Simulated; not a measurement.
# LaSi

The computed numbers are results of r²SCAN, scalar-relativistic (no spin polarisation) in a plane-wave PAW code at 500 eV, Γ-centred 8×8×4 mesh, 0.05 eV Gaussian smearing; PAW files: the program's generated set soft_2.

```yaml
crystal:
  lattice:
    - [2.30610, -6.74310, 0.00000]
    - [2.30610, 6.74310, 0.00000]
    - [0.00000, 0.00000, 6.64095]
  atoms:
    - { symbol: La, position: [0.27531, 0.72469, 0.25000] }
    - { symbol: La, position: [0.72469, 0.27531, 0.75000] }
    - { symbol: La, position: [0.55095, 0.44905, 0.25000] }
    - { symbol: La, position: [0.44905, 0.55095, 0.75000] }
    - { symbol: Si, position: [0.09119, 0.90881, 0.93626] }
    - { symbol: Si, position: [0.90881, 0.09119, 0.06374] }
    - { symbol: Si, position: [0.90881, 0.09119, 0.43626] }
    - { symbol: Si, position: [0.09119, 0.90881, 0.56374] }
```

The chain of runs began from a structure of the Materials Project database, expanded in volume; all values here are this work's own. Such entries can be computed or ordered models and not known phases.

The run above is the reference. The same cell was run again with other input settings; several of them aren't fit for production, so the rows show the settings' effect and aren't properties of the material.

| keys changed | outcome | ΔE (meV/atom) | P (GPa) | gap on the mesh (eV) | cell moment (μB) | largest force component (eV/Å) | SCF iterations | rough core-seconds | new warnings |
| --- | --- | --- | --- | --- | --- | --- | --- | --- | --- |
| none (reference) | converged | 0.0 | 0.0 | metal | – | 0.002 | – | – | – |
| scf.n_extra_bands: 2; hamiltonian.hubbard: {"sites": [{"species": "La", "l": "f", "u_eff": 5.0}], "double_counting": "amf"}; basis.ecutwfc: 500 → "450 eV" | converged | – | 0.0 | metal | – | 0.001 | 9 | 28 | cutoff below recommended; filled band counts differ across k points |
| accuracy: "medium" | converged | 0.0 | 0.0 | metal | – | 0.002 | 8 | 26 | – |
| basis.xc_grid: 4 | converged | 0.0 | 0.0 | metal | – | 0.002 | 8 | 30 | – |

These changes also left energy (to 0.1 meV/atom), pressure, gap, moment and forces as in the reference: scf.mixing.algorithm: "broyden"; scf.mixing.beta: 0.3 | accuracy: "medium" | basis.ecutrho_ratio: 4 → 9.

ΔE is the energy with the smearing extrapolated to zero. It is left out where the change alters the Hamiltonian or the spin treatment. The varied runs start from atomic densities (corrected by the program's trained start where that serves), with the default search for lower states unless a row changes it.

Question: What happens with these changes: basis.ecutwfc: 500 → "200 eV"?

Answer: outcome converged, ΔE (meV/atom) 615.8, P (GPa) 0.8, gap on the mesh (eV) metal, largest force component (eV/Å) 0.046, SCF iterations 8, rough core-seconds 8, new warnings cutoff below recommended.

Question: What happens with these changes: scf.occupations.method: "gaussian" → "methfessel_paxton"; scf.occupations.width: 0.05 → 0.3?

Answer: outcome converged, ΔE (meV/atom) -0.5, P (GPa) 0.0, gap on the mesh (eV) metal, largest force component (eV/Å) 0.033, SCF iterations 8, rough core-seconds 26.

1 further run (cut off, refused for memory, with changed atoms or starts, or in doubt) is left out.

Of the reference: No spin–orbit coupling, a notable omission for heavy elements.

Hardware for the timed runs behind this: 4 threads of AMD EPYC 9R45 (Zen 5). The hosts were shared with other jobs. The program was a development build.
